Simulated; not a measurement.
Level of theory: DFT PBE, scalar-relativistic, plane waves, PAW. Settings: cutoff 420 eV, Γ-centred meshes spaced at most about 0.3 Å⁻¹, and about 0.25 Å⁻¹ or finer for metals (2π included), Gaussian smearing. No spin polarisation.

These are static total energies at zero pressure.

Two relaxed structures of SnO₂:

A. Space group I4_1/amd (No. 141), tetragonal, a = 4.052 Å, c = 10.363 Å. Sn is surrounded by 6 O at 2.09–2.10 Å; O is surrounded by 3 Sn at 2.09–2.10 Å.

B. Space group Fm-3m (No. 225), cubic, a = 5.143 Å. Sn is surrounded by 8 O at 2.23 Å; O is surrounded by 4 Sn at 2.23 Å and 6 O at 2.57 Å.

Question: Which is lower in energy, and by how much?

Answer: A is lower, by 196 meV/atom. A has the anatase type, space group I4_1/amd (No. 141), 14.2 Å³/atom and a gap of 1.32 eV on its mesh; B has the fluorite type, space group Fm-3m (No. 225), 11.3 Å³/atom and no gap. Counting O atoms around Sn (those within 1.25 times the shortest such distance or 1.15 times the sum of covalent radii), A has Sn 6 and B has Sn 8. The lower one is the more open, so pressure narrows the difference. Origin: A, reached from a Materials Project cell; B, invented, matching a Materials Project cell. The lowest form computed isn't among them: it has the rutile type, space group P4_2/mnm (No. 136), 12.6 Å³/atom, is reached from a measured cell (COD) and lies 57 meV/atom below the best shown. Checks on B: no imaginary mode at Γ (other wave vectors untested).

Kohn–Sham gaps at this level usually fall short of measured ones. The zero gap of Fm-3m may come from the functional, which often closes small gaps. Some candidate types were left out of the draw beforehand, so a known form may be missing.

The preference for anatase over fluorite follows from the size of Sn(IV), which suits six oxygen neighbours better than eight. Fitting eight around it stretches the Sn–O bonds from 2.09–2.10 to 2.23 Å, and the added contacts don't repay the weakening of each bond. Each oxygen in fluorite also has six others at 2.57 Å, close enough for appreciable closed-shell repulsion. The same crowding probably broadens the O 2p valence band and helps to close the gap to the Sn 5s-derived conduction band.

Rutile as the lowest form agrees with cassiterite, the common mineral. Since rutile is also denser than anatase, compression gives anatase no advantage over it. Fluorite is denser than both and could gain on them under pressure, but its real competitors there include the pyrite type, a related structure with displaced oxygens. That distortion enlarges the primitive cell, so the absence of imaginary modes at Γ doesn't show that fluorite resists it.
